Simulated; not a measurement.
# TlBi2 (P6/mmm) in the unnamed code: convergence with k mesh

Aim: find how far k mesh must go before the results for TlBi2 settle, at r2SCAN. This setting moves, with any that are tied to it; all else stays.

Everything below comes from runs of the unnamed code. Logs are shortened: lines on timing, memory, paths and dates and some standing lists are left out, and cuts for length are marked.

### 1 Starting point

Symmetry: P6/mmm, No. 191, hexagonal system. The conventional cell has a = 5.709 Å, b = 5.709 Å, c = 3.394 Å, α = 90.00°, β = 90.00°, γ = 120.00°. Around Bi (site symmetry -6m2) lie 5 Bi at 3.30 to 3.39 Å and 6 Tl at 3.71 Å. Tl (site symmetry 6/mmm) has 2 Tl at 3.39 Å and 12 Bi at 3.71 Å as nearest neighbours.

The cell is a database's computed one.

### 2 With k mesh 2 × 2 × 3

The input, input.yaml:

```yaml
crystal:
  lattice:
    - [5.7086645028, 0.0, 0.0]
    - [-2.8543322514, 4.9438484811, 0.0]
    - [0.0, 0.0, 3.39375558]
  atoms:
    - { symbol: Bi, position: [0.3333333333, 0.6666666667, 0.5] }
    - { symbol: Bi, position: [0.6666666667, 0.3333333333, 0.5] }
    - { symbol: Tl, position: [0.0, 0.0, 0.0] }
hamiltonian:
  xc: r2scan
  pseudopotentials: { kind: paw, source: jth }
kpoints:
  mp_grid: { grid: [2, 2, 3] }
scf:
  occupations: { method: cold, width: 0.1 }
output:
  forces: true
  stress: true
  eigenvalues: true
```

Potentials or basis: JTH PAW.

Launch:

```console
dft run input.yaml --threads 2 --pin off --max-ram 5632MiB --backend cpu --events-out ev --progress --plain --runs-dir out
```

Standard output:

```text
Warning: the checks of this Bi dataset prove no rule for summing its radial tables, as where they were carried onto another mesh than they were made on, and Gregory's rule is taken, under which a leading mesh point left out moves its sums only by what lay on the interval it spanned. That does not make them correct, and they differ from Quantum ESPRESSO's on this file; a re-export a fraction of a mesh step off can move them. hamiltonian.pseudopotentials.radial_quadrature: simpson_from_first_knot sums it by `pw.x`'s rule; on a PAW file no value gives `pw.x`'s numbers. What more to know: hamiltonian.pseudopotentials.radial_quadrature, in the input reference
Warning: the checks of this Tl dataset prove no rule for summing its radial tables, as where they were carried onto another mesh than they were made on, and Gregory's rule is taken, under which a leading mesh point left out moves its sums only by what lay on the interval it spanned. That does not make them correct, and they differ from Quantum ESPRESSO's on this file; a re-export a fraction of a mesh step off can move them. hamiltonian.pseudopotentials.radial_quadrature: simpson_from_first_knot sums it by `pw.x`'s rule; on a PAW file no value gives `pw.x`'s numbers. What more to know: hamiltonian.pseudopotentials.radial_quadrature, in the input reference
Warning: RAYON_NUM_THREADS=2 ignored (pool sized by the plan → 2); use --threads N
Engine: dft, aarch64-unknown-linux-gnu
Pseudopotentials: kind: paw
Pseudopotential: Bi, paw, valence charge 15, recommended cutoff 1800 eV (normal), Bi.paw
Pseudopotential: Tl, paw, valence charge 13, recommended cutoff 1800 eV (normal), Tl.paw
Functional definition: r2SCAN
  parameter k0 = 0.174
  parameter k1 = 0.065
  parameter a1 = 4.9479
  exchange = r2scan_x(k0 = k0, k1 = k1, a1 = a1)
  correlation = r2scan_c
Crystal: 3 atoms, lattice volume = 95.781 Å³
Basis set: ecut = 1800 eV, 16547 PW (Γ), exchange–correlation on 320×320×192 points (64 copies of the dense FFT grid, shifted against one another)
Bands: 26, of which v1, the nominal top of the filled ones, is band 22 counted from 1 (21 counted from 0)
Symmetry: 24 space group operations
Space group: P6/mmm (ITA 191), of the structure as read, at distance tolerance 4.6e-5 Å
k-points: 4 of 12
Non-local potential: Bi, projectors of the file, l = 0: 2, l = 1: 2, l = 2: 2
[... 31 lines left out ...]
--- Per-component energies (eV) ---
  E_band       = -227.841145
  E_kinetic    = 389.748525
  E_local      = -4508.451441  (includes V_loc(G=0)·N_el)
  E_nonlocal   = 2686.692447
  E_hartree    = 1416.331825
  E_xc         = -190.321857
  E_vxc        = -237.205491  (∫ρ·V_xc dr)
  E_paw        = -31851.004419  (= ΣΔE_a)
  E_vpaw       = -1406.583681  (= ΣTr[D̂ρ^β])
  E_aug_tail   = -0.000010  (compensation charges beyond the density's cutoff)
  E_vtau       = 15.288559  (kinetic-family band-sum trace: ∫τ·v_τ [+ j·A + Jᵃ·Aᵃ] dr)
  E_ewald      = -4039.699632
  E_core_change = 2.799604  (= ΣΔE_core)
  E_smearing   = -0.006172  (= −TS)
  E_closure    = 0.000000  (closes the sum)
  Σ components = -36093.911129   (vs F -36093.911129, Δ=0.00e0)
--- Forces (eV/Å), atoms counted from 1 ---
  atom   1  Bi     0.00000000     0.00000000     0.00000000
  atom   2  Bi     0.00000000    -0.00000000     0.00000000
  atom   3  Tl     0.00000000    -0.00000000     0.00000000
  max |Σ_I F_I| component: 7.40e-17 eV/Å
--- Stress (GPa, compression-positive) ---
       -0.546398       0.000000       0.000000
        0.000000      -0.546398       0.000000
        0.000000       0.000000       5.962276
  P = ⅓ Tr σ = 1.6232 GPa (16.232 kbar)
--- Band table (eV) ---
  k-point 0: bands = ["-13.4606", "-13.4606", "-13.4250", "-13.3714", "-13.3714", "-13.3132", "-13.2925", "-13.2925", "-13.2374", "-13.2374", "-3.1141", "-2.3934", "-2.0890", "-2.0890", "-1.9633", "-1.9633", "0.0703", "3.7865", "6.8960", "6.8960", "8.3512", "8.3512", "12.6287", "15.9873", "16.9747", "16.9747"]
  k-point 1: bands = ["-13.4553", "-13.4553", "-13.3665", "-13.3665", "-13.3472", "-13.3472", "-13.2835", "-13.2835", "-13.2787", "-13.1522", "-2.1452", "-2.1452", "-2.0564", "-2.0511", "-2.0511", "-1.8563", "1.1447", "4.2339", "7.7557", "7.8832", "7.8832", "9.9526", "10.0859", "10.0859", "12.1108", "14.5561"]
  k-point 2: bands = ["-13.5058", "-13.4991", "-13.4301", "-13.3288", "-13.3230", "-13.3111", "-13.2966", "-13.2783", "-13.2519", "-13.2333", "-2.3946", "-2.2397", "-2.1820", "-2.0700", "-1.9660", "-1.9632", "-1.1247", "2.6393", "5.6011", "9.5900", "10.2689", "12.1858", "13.2999", "13.7513", "13.7851", "14.5312"]
  k-point 3: bands = ["-13.4998", "-13.4845", "-13.3779", "-13.3522", "-13.3317", "-13.3190", "-13.3000", "-13.2785", "-13.2077", "-13.1804", "-2.2640", "-2.1522", "-2.0811", "-2.0435", "-1.9653", "-0.9271", "-0.1694", "3.9968", "7.0160", "7.4322", "8.3190", "9.4895", "11.8095", "12.5645", "12.7846", "13.2270"]
```

It took 7.7 s on 2 threads of Arm Neoverse V2, shared host; peak memory 1.8 GiB.

Results:

* Free energy: -36093.9111 eV
* Pressure: 1.6 GPa
* Band gap on the k mesh: none (metal or under the smearing width)

### 3 With k mesh 3 × 3 × 4

Changes to input.yaml since step 2:

```diff
@@ -13,3 +13,3 @@
 kpoints:
-  mp_grid: { grid: [2, 2, 3] }
+  mp_grid: { grid: [3, 3, 4] }
 scf:
```

Potentials or basis: JTH PAW.

Launch:

```console
dft run input.yaml --threads 2 --pin off --max-ram 5632MiB --backend cpu --events-out ev --progress --plain --runs-dir out
```

Run time: 12 s. Hardware: 2 threads of Arm Neoverse V2, shared host; peak memory 1.9 GiB.

Results:

```
Free energy            : -36093.8654 eV
Pressure               : 0.0 GPa
Band gap on the k mesh : none (metal or under the smearing width)
```

### 4 With k mesh 3 × 3 × 5

Changes to input.yaml since step 3:

```diff
@@ -13,3 +13,3 @@
 kpoints:
-  mp_grid: { grid: [3, 3, 4] }
+  mp_grid: { grid: [3, 3, 5] }
 scf:
```

Launch:

```console
dft run input.yaml --threads 2 --pin off --max-ram 5632MiB --backend cpu --events-out ev --progress --plain --runs-dir out
```

Wall time 12 s (2 threads of Arm Neoverse V2, shared host); peak memory 1.9 GiB.

Results:

```yaml
Free_energy: -36093.7585 eV
Pressure: 0.9 GPa
Band_gap_on_the_k_mesh: none (metal or under the smearing width)
```

### 5 With k mesh 4 × 4 × 6

Changes to input.yaml since step 4:

```diff
@@ -13,3 +13,3 @@
 kpoints:
-  mp_grid: { grid: [3, 3, 5] }
+  mp_grid: { grid: [4, 4, 6] }
 scf:
```

Launch:

```console
dft run input.yaml --threads 2 --pin off --max-ram 5632MiB --backend cpu --events-out ev --progress --plain --runs-dir out
```

Run time: 18 s. Hardware: 2 threads of Arm Neoverse V2, shared host; peak memory 2 GiB.

What came out:

```yaml
Free_energy: -36093.6311 eV
Pressure: 0.5 GPa
Band_gap_on_the_k_mesh: none (metal or under the smearing width)
```

### 6 With k mesh 5 × 5 × 7

Changes to input.yaml since step 5:

```diff
@@ -13,3 +13,3 @@
 kpoints:
-  mp_grid: { grid: [4, 4, 6] }
+  mp_grid: { grid: [5, 5, 7] }
 scf:
```

Potentials or basis: JTH PAW.

Launch:

```console
dft run input.yaml --threads 2 --pin off --max-ram 5632MiB --backend cpu --events-out ev --progress --plain --runs-dir out
```

It took 21 s on 2 threads of Arm Neoverse V2, shared host; peak memory 2.1 GiB.

It converged, with:

```yaml
Free_energy: -36093.8606 eV
Pressure: 0.1 GPa
Band_gap_on_the_k_mesh: none (metal or under the smearing width)
```

### 7 With k mesh 6 × 6 × 9

Changes to input.yaml since step 6:

```diff
@@ -13,3 +13,3 @@
 kpoints:
-  mp_grid: { grid: [5, 5, 7] }
+  mp_grid: { grid: [6, 6, 9] }
 scf:
```

Launch:

```console
dft run input.yaml --threads 2 --pin off --max-ram 5632MiB --backend cpu --events-out ev --progress --plain --runs-dir out
```

Run time: 35 s. Hardware: 2 threads of Arm Neoverse V2, shared host; peak memory 2.2 GiB.

It converged, with:

```
Free energy            : -36093.8464 eV
Pressure               : 0.1 GPa
Band gap on the k mesh : none (metal or under the smearing width)
```

### 8 With k mesh 8 × 8 × 11

Changes to input.yaml since step 7:

```diff
@@ -13,3 +13,3 @@
 kpoints:
-  mp_grid: { grid: [6, 6, 9] }
+  mp_grid: { grid: [8, 8, 11] }
 scf:
```

Launch:

```console
dft run input.yaml --threads 2 --pin off --max-ram 5632MiB --backend cpu --events-out ev --progress --plain --runs-dir out
```

It took 56 s on 2 threads of Arm Neoverse V2, shared host; peak memory 2.4 GiB.

It converged, with:

| Quantity | Value |
| --- | --- |
| Free energy | -36093.7937 eV |
| Pressure | 0.1 GPa |
| Band gap on the k mesh | none (metal or under the smearing width) |

### 9 With k mesh 9 × 9 × 13

Changes to input.yaml since step 8:

```diff
@@ -13,3 +13,3 @@
 kpoints:
-  mp_grid: { grid: [8, 8, 11] }
+  mp_grid: { grid: [9, 9, 13] }
 scf:
```

Potentials or basis: JTH PAW.

Launch:

```console
dft run input.yaml --threads 2 --pin off --max-ram 5632MiB --backend cpu --events-out ev --progress --plain --runs-dir out
```

Run time: 77 s. Hardware: 2 threads of Arm Neoverse V2, shared host; peak memory 2.6 GiB.

Results (log left out):

* Free energy: -36093.8371 eV
* Pressure: 0.2 GPa
* Band gap on the k mesh: none (metal or under the smearing width)

### 10 The series at a glance

| k mesh | energy less the tightest run, at zero smearing (meV/atom) | pressure (GPa) | SCF cycles | CPU time (s) | peak memory (GiB) |
| --- | --- | --- | --- | --- | --- |
| 2 × 2 × 3 | -24.03 | 1.62 | 8 | 15 | 1.8 |
| 3 × 3 × 4 | -8.32 | -0.04 | 8 | 24 | 1.9 |
| 3 × 3 × 5 | 26.40 | 0.86 | 8 | 23 | 1.9 |
| 4 × 4 × 6 | 68.84 | 0.55 | 8 | 36 | 2 |
| 5 × 5 × 7 | -7.31 | 0.15 | 8 | 41 | 2.1 |
| 6 × 6 × 9 | -2.57 | 0.13 | 9 | 69 | 2.2 |
| 8 × 8 × 11 | 14.69 | 0.13 | 9 | 110 | 2.4 |
| 9 × 9 × 13 | 0.00 | 0.21 | 9 | 150 | 2.6 |

Against the tightest run, the pressure stays within 0.1 GPa from 5 × 5 × 7 on. Not settled before the last step: the energy (to 1 meV/atom). Meshes of other sizes hit other points, so gaps and Fermi surfaces needn't settle smoothly. The tightest run that finished is the yardstick and may itself not be fully converged.

Caveats: spin-orbit coupling is left out, which moves the levels of the heavy elements.
